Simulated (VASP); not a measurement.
Runs of VASP 6.6.1 on C. It takes space group Fd-3m (No. 227, cubic). The conventional cell has a = 3.567 Å, b = 3.567 Å, c = 3.567 Å, α = 90.00°, β = 90.00°, γ = 90.00°. Around C (site symmetry -43m) lie 4 C at 1.54 Å. This isn't the form of C at room conditions, which is graphite.

```tsv
task	cell	gap on the mesh (eV)	pressure (GPa)
single point	a relaxed cell with its volume scaled by 1.03	4.05	-12.2
single point	a relaxed cell with its volume scaled by 0.94	4.26	30.1
relaxation of cell and atoms	relaxed	4.12	0.0
band structure	Fd-3m, 5.7 Å³/atom	4.12	-
single point	a relaxed cell with its volume scaled by 1.06	(a)	-22.7
single point	a relaxed cell with its volume scaled by 1.09	3.93	-31.9
single point	Fd-3m, 5.7 Å³/atom	4.12	0.0
```

Alike in all rows: level PBE; potentials or basis VASP PAW PBE potentials, release 64 (C); no spin polarisation; k mesh 14 × 14 × 14; cutoff (eV) 520; smearing gaussian 0.02 eV.

Task: Fill in the values left out.

Result: (a) 3.99.

Caveats: the pressure on the cell as given is tens of GPa (some runs); so large a pressure means that the cell lies far from this level's equilibrium, or that cutoff or potentials fall short (some runs).

A k mesh can miss the band edges.

Wall-clock times with 2 atoms in the input: PBE single point (5 runs), 10 to 12 s each; PBE cell relaxation, 16 s; PBE band structure, 20 s. They ran on one MPI rank of AMD EPYC 7R13 (Zen 3). Launch command: `mpirun -np 1 vasp_std > vasp.out`. This isn't a like-for-like benchmark. The hosts were shared with other jobs, which can slow a run.
